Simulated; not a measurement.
# A two-dimensional sheet of HfS₂: a line through a two-coordinate scan, part 2 of 2

One line of a two-coordinate grid on a two-dimensional sheet of HfS₂ (3 atoms in the cell): thickness: height of S3 above S1, all heights scaled alike is varied, at lattice constant a of the sheet (both vectors scaled alike) = 3.401 Å.

DFT PBE+D3(BJ), scalar-relativistic, plane waves, PAW.

## (6) Point (3.401 Å, 2.911 Å)

The input, input.yaml:

```yaml
crystal:
  lattice:
    - [3.401, 0.0, 0.0]
    - [-1.7005, 2.9453523983, 0.0]
    - [0.0, 0.0, 31.8247012176]
  atoms:
    - { symbol: S, position: [0.6666666667, 0.3333333333, 0.4542650852] }
    - { symbol: Hf, position: [0.0, 0.0, 0.5] }
    - { symbol: S, position: [0.3333333333, 0.6666666667, 0.5457349148] }
  periodic: [true, true, false]
basis:
  ecutwfc: 420
kpoints:
  mp_grid: { grid: [9, 9, 1] }
hamiltonian:
  xc: pbe
  pseudopotentials: { kind: paw, paw: { folder: soft_1 } }
  dispersion: d3bj
scf:
  occupations: { method: gaussian, width: 0.02 }
output:
  forces: true
  stress: true
  eigenvalues: true
```

Launch:

```bash
dft run input.yaml --threads 1 --pin off --max-ram 3072MiB --backend cpu --events-out ev --progress --plain --runs-dir out
```

What it wrote:

```text
Warning: RAYON_NUM_THREADS=1 ignored (pool sized by the plan → 1); use --threads N
Engine: dft, x86_64-unknown-linux-gnu
Pseudopotentials: kind: paw
Pseudopotential: S, paw, valence charge 6, recommended cutoff 420 eV (normal), <dir>
Pseudopotential: Hf, paw, valence charge 26, recommended cutoff 420 eV (normal), <dir>
Functional definition: PBE
  parameter kappa = 0.804
  parameter beta = 0.06672455060314922
  exchange = pbe_x(kappa = kappa, mu = beta*pi^2/3)
  correlation = pbe_c(beta = beta)
Crystal: 3 atoms, lattice volume = 318.793 Å³
Basis set: ecut = 420 eV, 6239 PW (Γ), exchange–correlation on 48×48×432 points (8 copies of the dense FFT grid, shifted against one another)
Bands: 23, of which v1, the nominal top of the filled ones, is band 19 counted from 1 (18 counted from 0)
Symmetry: 12 space group operations
Space group: P-3m1 (ITA 164), of the structure as read, at distance tolerance 6.8e-5 Å
k-points: 12 of 81
Non-local potential: S, projectors of the file, l = 0: 2, l = 1: 2, l = 2: 1
Non-local potential: Hf, projectors of the file, l = 0: 3, l = 1: 2, l = 2: 2, l = 3: 3
PAW form: soft (Blöchl's): semilocal exchange-correlation on the pseudo side does not see the compensation charge
PAW one-centre angular grid: S, 110 points (default); XC on 64 Gauss nodes
PAW one-centre angular grid: Hf, 590 points (default); XC on 64 Gauss nodes
Initial density: superposition of atomic densities (neutral atoms: chi_scale 0, normalization atom)
Initial wavefunctions: pseudopotential atomic-orbital guess
Functional: x = pbe(κ = 0.804, μ = 0.2195149727645171), c = pbe(β = 0.06672455060314922)
SCF iter   1: F=—  HF=-17532.088673 eV  |F-HF|=—  |Δ(HF+E_count)|=         —  Δρ=2.30e-2  dr2=2.37e0  ethr=3.10e-3  ⟨swp⟩=19.9  Hψ=2517  notcnv=0
preconditioner: auto → Resta (q_TF=auto, 1.914 Å⁻¹)  ε∞=1.9  [insulator: Δε(μ)=1.355 eV  Ē_g=11.738 eV  σ=0.020 eV  W_gap=1.00  n_scr=18 (ndim 8)  ℏωp=11.4 eV  f_vac=0.786  D(μ)=0.00/eV (n_scr^D=0)  ε∞_Penn≈1.9  vacuum switching on, ρ_ref=1.0e-2 e/Å³]
SCF iter   2: F=—  HF=-17531.342021 eV  |F-HF|=—  |Δ(HF+E_count)|=   7.47e-1  Δρ=8.25e-3  dr2=2.16e-1  ethr=3.10e-3  ⟨swp⟩=4.5  Hψ=849  notcnv=0
SCF iter   3: F=—  HF=-17531.325163 eV  |F-HF|=—  |Δ(HF+E_count)|=   1.69e-2  Δρ=4.00e-3  dr2=7.73e-2  ethr=5.69e-4  ⟨swp⟩=4.5  Hψ=657  notcnv=0
SCF iter   4: F=—  HF=-17531.309527 eV  |F-HF|=—  |Δ(HF+E_count)|=   1.56e-2  Δρ=2.14e-3  dr2=8.39e-3  ethr=2.03e-4  ⟨swp⟩=5.1  Hψ=801  notcnv=0
SCF iter   5: F=—  HF=-17531.310984 eV  |F-HF|=—  |Δ(HF+E_count)|=   1.46e-3  Δρ=2.42e-4  dr2=1.78e-4  ethr=2.21e-5  ⟨swp⟩=3.2  Hψ=510  notcnv=0
SCF iter   6: F=—  HF=-17531.311017 eV  |F-HF|=—  |Δ(HF+E_count)|=   3.29e-5  Δρ=9.61e-5  dr2=3.03e-5  ethr=4.70e-7  ⟨swp⟩=3.3  Hψ=706  notcnv=0
SCF iter   7: F=—  HF=-17531.311031 eV  |F-HF|=—  |Δ(HF+E_count)|=   1.46e-5  Δρ=4.03e-5  dr2=2.85e-6  ethr=7.99e-8  ⟨swp⟩=3.0  Hψ=556  notcnv=0
SCF iter   8: F=—  HF=-17531.311034 eV  |F-HF|=—  |Δ(HF+E_count)|=   2.92e-6  Δρ=6.30e-6  dr2=1.61e-7  ethr=7.49e-9  ⟨swp⟩=3.5  Hψ=660  notcnv=0
SCF iter   9: F=-17531.311034 eV  HF=-17531.311034 eV  |F-HF|=1.35e-10  |Δ(HF+E_count)|=   5.76e-8  Δρ=1.03e-6  dr2=3.29e-9  ethr=2.63e-10  ⟨swp⟩=13.6  Hψ=1887  notcnv=0
SCF 1 converged in 9 iterations: F = -17531.311034 eV  dr2 = 3.29e-9
SCF converged after 9 iterations
Free energy (F): -17531.311034 eV
Harris-Foulkes:  -17531.311034 eV  (|F-HF|=1.35e-10)
Internal energy: -17531.311034 eV  (E = F + TS)
E sigma→0 (E₀):  -17531.311034 eV
Fermi energy:    -5.496163 eV
--- Per-component energies (eV) ---
  E_band       = -773.944567
  E_kinetic    = 627.232769
  E_local      = -96827.135873  (includes V_loc(G=0)·N_el)
  E_nonlocal   = 131.323303
  E_hartree    = 47901.281535
  E_xc         = -447.638061
  E_vxc        = -424.503669  (∫ρ·V_xc dr)
  E_paw        = -8917.057553  (= ΣΔE_a)
  E_vpaw       = -83.426527  (= ΣTr[D̂ρ^β])
  E_aug_tail   = 0.000088  (compensation charges beyond the density's cutoff)
  E_ewald      = 40001.466907
  E_disp       = -0.784150  (pairwise vdW)
  E_smearing   = -0.000000  (= −TS)
  E_closure    = 0.000000  (closes the sum)
  Σ components = -17531.311034   (vs F -17531.311034, Δ=0.00e0)
--- Forces (eV/Å), atoms counted from 1 ---
  atom   1  S     -0.00000000     0.00000000    -1.44000119
  atom   2  Hf     0.00000000     0.00000000     0.00000000
  atom   3  S      0.00000000    -0.00000000     1.44000119
  max |Σ_I F_I| component: 3.70e-17 eV/Å
--- 2D stress c σ (N/m, compression-positive) ---
       11.125354       0.000000       0.000000
        0.000000      11.125354       0.000000
        0.000000       0.000000       0.000000
  P = ½ c Tr σ = 11.1254 N/m
--- Band table (eV; the first three rows and the last of 12) ---
  k-point 0: bands = ["-67.5184", "-36.3139", "-36.1064", "-36.1064", "-19.6548", "-18.1801", "-17.4233", "-17.4122", "-17.4122", "-17.3828", "-17.3828", "-17.3739", "-17.2081", "-10.9192", "-8.8063", "-8.8063", "-7.3774", "-5.8032", "-5.8032", "-3.9111", "-3.9111", "-3.4514", "-0.5224"]
  k-point 1: bands = ["-67.5163", "-36.3037", "-36.1553", "-36.1170", "-19.4688", "-18.1719", "-17.4207", "-17.4092", "-17.4073", "-17.3859", "-17.3835", "-17.3790", "-17.2183", "-10.7073", "-9.2745", "-8.7177", "-6.9776", "-6.8482", "-6.2453", "-3.9694", "-3.3633", "-3.1140", "-0.6579"]
  k-point 2: bands = ["-67.5111", "-36.2830", "-36.2715", "-36.1437", "-18.9839", "-18.1428", "-17.4145", "-17.4020", "-17.3934", "-17.3933", "-17.3851", "-17.3831", "-17.2452", "-10.2277", "-9.7678", "-8.5727", "-8.5354", "-6.8095", "-6.7765", "-4.4744", "-2.5052", "-2.4698", "-0.7842"]
  k-point 11: bands = ["-67.4985", "-36.3849", "-36.3849", "-36.2147", "-17.9173", "-17.9173", "-17.4237", "-17.3982", "-17.3975", "-17.3975", "-17.3844", "-17.2005", "-17.2005", "-10.2107", "-10.0692", "-10.0692", "-8.3120", "-8.3120", "-8.1500", "-2.7959", "-2.2492", "-2.2492", "0.4256"]
```

Wall time 4.1 s (1 thread of Intel Xeon 6975P-C (Granite Rapids), shared host); peak memory 0.53 GiB.

Read from this run: gap on the mesh 0.61 eV (a mesh can miss band crossings, so it may be none).

## (7) Point (3.401 Å, 2.986 Å)

input.yaml, as its differences from that of step 6:

```diff
@@ -6,5 +6,5 @@
   atoms:
-    - { symbol: S, position: [0.6666666667, 0.3333333333, 0.4542650852] }
+    - { symbol: S, position: [0.6666666667, 0.3333333333, 0.4530867552] }
     - { symbol: Hf, position: [0.0, 0.0, 0.5] }
-    - { symbol: S, position: [0.3333333333, 0.6666666667, 0.5457349148] }
+    - { symbol: S, position: [0.3333333333, 0.6666666667, 0.5469132448] }
   periodic: [true, true, false]
```

Launch:

```bash
dft run input.yaml --threads 1 --pin off --max-ram 3072MiB --backend cpu --events-out ev --progress --plain --runs-dir out
```

What it wrote:

```text
[... 33 lines left out ...]
SCF 1 converged in 8 iterations: F = -17531.396415 eV  dr2 = 7.85e-8
SCF converged after 8 iterations
Free energy (F): -17531.396415 eV
Harris-Foulkes:  -17531.396415 eV  (|F-HF|=6.70e-8)
Internal energy: -17531.396415 eV  (E = F + TS)
E sigma→0 (E₀):  -17531.396415 eV
Fermi energy:    -5.523793 eV
--- Per-component energies (eV) ---
  E_band       = -774.884154
  E_kinetic    = 625.109864
  E_local      = -96587.867526  (includes V_loc(G=0)·N_el)
  E_nonlocal   = 131.064960
  E_hartree    = 47781.473925
  E_xc         = -446.917775
  E_vxc        = -423.557410  (∫ρ·V_xc dr)
  E_paw        = -8916.633571  (= ΣΔE_a)
  E_vpaw       = -82.595265  (= ΣTr[D̂ρ^β])
  E_aug_tail   = 0.000084  (compensation charges beyond the density's cutoff)
  E_ewald      = 39883.151586
  E_disp       = -0.777963  (pairwise vdW)
  E_smearing   = -0.000000  (= −TS)
  E_closure    = 0.000000  (closes the sum)
  Σ components = -17531.396415   (vs F -17531.396415, Δ=0.00e0)
--- Forces (eV/Å), atoms counted from 1 ---
  atom   1  S     -0.00000000     0.00000000    -0.84106030
  atom   2  Hf    -0.00000000     0.00000000     0.00000000
  atom   3  S      0.00000000    -0.00000000     0.84106030
  max |Σ_I F_I| component: 1.85e-17 eV/Å
--- 2D stress c σ (N/m, compression-positive) ---
        9.587329       0.000000       0.000000
        0.000000       9.587329       0.000000
        0.000000       0.000000       0.000000
  P = ½ c Tr σ = 9.5873 N/m
--- Band table (eV; the first three rows and the last of 12) ---
  k-point 0: bands = ["-67.5965", "-36.3613", "-36.1666", "-36.1666", "-19.5578", "-18.1933", "-17.5080", "-17.4923", "-17.4923", "-17.4659", "-17.4659", "-17.4601", "-17.2999", "-10.9018", "-8.6151", "-8.6151", "-7.4307", "-5.7716", "-5.7716", "-3.8766", "-3.8766", "-3.6121", "-0.5477"]
  k-point 1: bands = ["-67.5945", "-36.3515", "-36.2139", "-36.1769", "-19.3775", "-18.1787", "-17.5054", "-17.4895", "-17.4874", "-17.4687", "-17.4669", "-17.4647", "-17.3073", "-10.6889", "-9.1246", "-8.5339", "-7.0242", "-6.8090", "-6.1990", "-3.9874", "-3.3549", "-3.2445", "-0.7644"]
  k-point 2: bands = ["-67.5893", "-36.3348", "-36.3231", "-36.2030", "-18.9076", "-18.1331", "-17.4992", "-17.4827", "-17.4785", "-17.4762", "-17.4665", "-17.4643", "-17.3272", "-10.1913", "-9.6686", "-8.4945", "-8.4128", "-6.8481", "-6.7482", "-4.5207", "-2.6018", "-2.5289", "-0.8552"]
  k-point 11: bands = ["-67.5770", "-36.4365", "-36.4365", "-36.2659", "-17.8961", "-17.8961", "-17.5081", "-17.4838", "-17.4798", "-17.4798", "-17.4658", "-17.2515", "-17.2515", "-10.1532", "-9.9967", "-9.9967", "-8.3212", "-8.3212", "-8.1826", "-2.6943", "-2.3761", "-2.3761", "0.3608"]
```

Run time: 4.4 s. Hardware: 1 thread of Intel Xeon 6975P-C (Granite Rapids), shared host; peak memory 0.54 GiB.

This gives gap on the mesh 0.50 eV (a mesh can miss band crossings, so it may be none).

## (8) The run at (3.401 Å, 3.062 Å)

input.yaml, as its differences from that of step 7:

```diff
@@ -6,5 +6,5 @@
   atoms:
-    - { symbol: S, position: [0.6666666667, 0.3333333333, 0.4530867552] }
+    - { symbol: S, position: [0.6666666667, 0.3333333333, 0.4518927141] }
     - { symbol: Hf, position: [0.0, 0.0, 0.5] }
-    - { symbol: S, position: [0.3333333333, 0.6666666667, 0.5469132448] }
+    - { symbol: S, position: [0.3333333333, 0.6666666667, 0.5481072859] }
   periodic: [true, true, false]
@@ -24 +24,5 @@
   eigenvalues: true
+  write_density: true
+  write_potential: true
+  elf: true
+  volumetric_format: npy
```

Launch:

```bash
dft run input.yaml --threads 1 --pin off --max-ram 3072MiB --backend cpu --events-out ev --progress --plain --runs-dir out
```

What it wrote:

```text
[... 34 lines left out ...]
SCF 1 converged in 9 iterations: F = -17531.438077 eV  dr2 = 6.17e-9
SCF converged after 9 iterations
Free energy (F): -17531.438077 eV
Harris-Foulkes:  -17531.438077 eV  (|F-HF|=2.26e-9)
Internal energy: -17531.438077 eV  (E = F + TS)
E sigma→0 (E₀):  -17531.438077 eV
Fermi energy:    -5.545292 eV
--- Per-component energies (eV) ---
  E_band       = -775.784607
  E_kinetic    = 623.046134
  E_local      = -96343.799358  (includes V_loc(G=0)·N_el)
  E_nonlocal   = 130.814507
  E_hartree    = 47659.275499
  E_xc         = -446.203710
  E_vxc        = -422.619119  (∫ρ·V_xc dr)
  E_paw        = -8916.221278  (= ΣΔE_a)
  E_vpaw       = -81.766643  (= ΣTr[D̂ρ^β])
  E_aug_tail   = 0.000080  (compensation charges beyond the density's cutoff)
  E_ewald      = 39762.421653
  E_disp       = -0.771603  (pairwise vdW)
  E_smearing   = -0.000000  (= −TS)
  E_closure    = -0.000000  (closes the sum)
  Σ components = -17531.438077   (vs F -17531.438077, Δ=0.00e0)
--- Forces (eV/Å), atoms counted from 1 ---
  atom   1  S      0.00000000     0.00000000    -0.25983649
  atom   2  Hf    -0.00000000     0.00000000     0.00000000
  atom   3  S      0.00000000    -0.00000000     0.25983649
  max |Σ_I F_I| component: 5.55e-17 eV/Å
--- 2D stress c σ (N/m, compression-positive) ---
        8.191637       0.000000       0.000000
        0.000000       8.191637       0.000000
        0.000000       0.000000       0.000000
  P = ½ c Tr σ = 8.1916 N/m
--- Band table (eV; the first three rows and the last of 12) ---
  k-point 0: bands = ["-67.6754", "-36.4089", "-36.2293", "-36.2293", "-19.4603", "-18.2023", "-17.5930", "-17.5730", "-17.5730", "-17.5491", "-17.5491", "-17.5469", "-17.3895", "-10.8854", "-8.4246", "-8.4246", "-7.4821", "-5.7329", "-5.7329", "-3.8450", "-3.8450", "-3.7716", "-0.5773"]
  k-point 1: bands = ["-67.6734", "-36.3994", "-36.2750", "-36.2394", "-19.2855", "-18.1818", "-17.5904", "-17.5704", "-17.5681", "-17.5521", "-17.5517", "-17.5493", "-17.3941", "-10.6713", "-8.9782", "-8.3503", "-7.0648", "-6.7634", "-6.1468", "-4.0184", "-3.3635", "-3.3493", "-0.8746"]
  k-point 2: bands = ["-67.6684", "-36.3905", "-36.3739", "-36.2648", "-18.8300", "-18.1213", "-17.5843", "-17.5647", "-17.5637", "-17.5592", "-17.5500", "-17.5437", "-17.4067", "-10.1602", "-9.5647", "-8.4464", "-8.2518", "-6.9143", "-6.6819", "-4.5679", "-2.7340", "-2.5555", "-0.9301"]
  k-point 11: bands = ["-67.6563", "-36.4912", "-36.4912", "-36.3173", "-17.8839", "-17.8839", "-17.5932", "-17.5699", "-17.5625", "-17.5625", "-17.5479", "-17.2898", "-17.2898", "-10.0910", "-9.9204", "-9.9204", "-8.3268", "-8.3268", "-8.2067", "-2.5979", "-2.5049", "-2.5049", "0.2865"]
```

It took 6.2 s on 1 thread of Intel Xeon 6975P-C (Granite Rapids), shared host; peak memory 0.52 GiB.

This gives gap on the mesh 0.38 eV (a mesh can miss band crossings, so it may be none).

Density in a lattice plane of the grid's cell (edges 3.40 and 31.82 Å, at 0.000 of the third edge), which holds Hf.

Ten even steps from ' ' (0.00 e/Å³) to '@' (59.62 e/Å³):
```
            
            
            
            
            
            
            
            
            
@@..      ..
            
            
            
            
            
            
            
            
            
            
```
Columns run along the first of these edges and rows up along the second, over one cell in 6 and 20 even steps from the bottom left corner. Atoms in the plane (fractional): Hf at (0.00, 0.50).

ELF in the same plane.

Values, 12 rows by 6 columns:
```
0.00 0.00 0.00 0.00 0.00 0.00
0.00 0.00 0.00 0.00 0.00 0.00
0.00 0.00 0.00 0.00 0.00 0.00
0.00 0.00 0.00 0.00 0.00 0.00
0.02 0.06 0.40 0.60 0.40 0.06
0.84 0.80 0.11 0.22 0.11 0.80
0.02 0.06 0.40 0.60 0.40 0.06
0.00 0.00 0.00 0.00 0.00 0.00
0.00 0.00 0.00 0.00 0.00 0.00
0.00 0.00 0.00 0.00 0.00 0.00
0.00 0.00 0.00 0.00 0.00 0.00
0.00 0.00 0.00 0.00 0.00 0.00
```
Columns run along the first of these edges and rows up along the second, over one cell in 6 and 12 even steps from the bottom left corner. Atoms in the plane (fractional): Hf at (0.00, 0.50).

Both are smooth fields of the valence electrons: close to the nuclei they are not physical.

The highest ELF values outside the cores: 0.92 beside S, off the lines to its neighbours, 0.9 Å from S.

## (9) What came out

The summary covers parts 1 to 2.

```
thickness: height of S3 above S1, all heights scaled alike (Å)  step  energy (meV/atom)  slope (meV/atom per Å)  band gap on the k-mesh (eV)
                                                         2.684     3                224                   −1131                         0.97
                                                         2.759     4                148                    −909                         0.85
                                                         2.835     5                 87                    −691                         0.73
                                                         2.911     6                 42                    −480                         0.61
                                                         2.986     7                 14                    −280                         0.50
                                                         3.062     8                  0                     −87                         0.38
                                                         3.138     –               0.49                      98                         0.26
```

Energies count from the lowest point of the line. Rows without a step come from runs not printed here or follow by symmetry. Slopes come from the forces (and the stress, where the cell changes), not from differences of energies.

In words: The lowest point computed on the line is at 3.062 Å. A fit to energies and slopes at the lowest point and its two neighbours puts the minimum at 3.0973 Å, with a curvature of about 2400 meV/atom per Å². The highest point computed, at 2.684 Å, lies 224 meV/atom above the lowest. This is one cut through a surface in two coordinates; the map's lowest point lies off it. These runs have no spin-orbit coupling; with Hf it would split and shift bands.

The gaps are Kohn-Sham values of a semilocal functional, not quasiparticle or optical gaps. Such gaps usually fall short of the measured ones.
